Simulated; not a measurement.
A (110) slab of ZnO (F-43m (No. 216)), 7 planes, outer planes ZnO (top) and ZnO (bottom), with 14 atoms (Zn7O7) in a surface cell of A = 14.631 Å², as cut from the bulk:

```yaml
crystal:
  lattice:
    - [3.21644, 0.00000, 0.00000]
    - [0.00000, 4.54873, 0.00000]
    - [0.00000, 0.00000, 24.64932]
  atoms:
    - { symbol: Zn, position: [0.50000, 0.50000, 0.30427] }
    - { symbol: O, position: [0.00000, 0.25000, 0.30427] }
    - { symbol: Zn, position: [0.00000, 0.00000, 0.36951] }
    - { symbol: O, position: [0.50000, 0.75000, 0.36951] }
    - { symbol: Zn, position: [0.50000, 0.50000, 0.43476] }
    - { symbol: O, position: [0.00000, 0.25000, 0.43476] }
    - { symbol: Zn, position: [0.00000, 0.00000, 0.50000] }
    - { symbol: O, position: [0.50000, 0.75000, 0.50000] }
    - { symbol: Zn, position: [0.50000, 0.50000, 0.56524] }
    - { symbol: O, position: [0.00000, 0.25000, 0.56524] }
    - { symbol: Zn, position: [0.00000, 0.00000, 0.63049] }
    - { symbol: O, position: [0.50000, 0.75000, 0.63049] }
    - { symbol: Zn, position: [0.50000, 0.50000, 0.69573] }
    - { symbol: O, position: [0.00000, 0.25000, 0.69573] }
```

Computed with an electronic-structure code, DFT PBEsol, scalar-relativistic, plane waves, PAW. Plane waves to 420 eV, a k mesh through Γ of 11×8×1 on the computed 14-atom cell and Gaussian smearing (0.05 eV); no spin polarisation. The cell repeats along c with a dipole correction in the vacuum.

Against the same 14 atoms in the bulk, the slab as cut lies 2.589 eV higher and the relaxed slab 1.901 eV higher.

(1) Work out the surface energy before and after relaxation.

(2) What is the ideal work of this cut, per area?

Results:

(1) The slab has two faces, so γ = (E_slab − N·E_bulk)/(2A), the mean of both. As cut: 2.589/(2 × 14.631) = 0.0885 eV/Å², and 1 eV/Å² = 16.02 J/m², so γ = 1.42 J/m². Relaxed: 1.901/(2 × 14.631) = 0.0650 eV/Å² = 1.04 J/m². Relaxation recovers 27 % of the cost of cutting.

(2) Griffith's ideal work is 2γ: 2.83 J/m² if the new faces stay rigid, 2.08 J/m² if they relax. One thickness was run, 7 planes, so γ can still shift with it.

The reference crystal is the zinc-blende form of ZnO, which isn't its usual structure.

Wall times, where recorded: PBEsol cell relaxation (2 atoms), 16 s on 2 threads of Arm Neoverse V1; PBEsol single point (2 runs, 2 to 14 atoms), 4.8 to 71 s each on one thread (processor not recorded); PBEsol relaxation (14 atoms), 6.4 min on one thread (processor not recorded). The times give a sense of scale, and aren't a controlled comparison. Some hosts were shared, and the program was a development build.
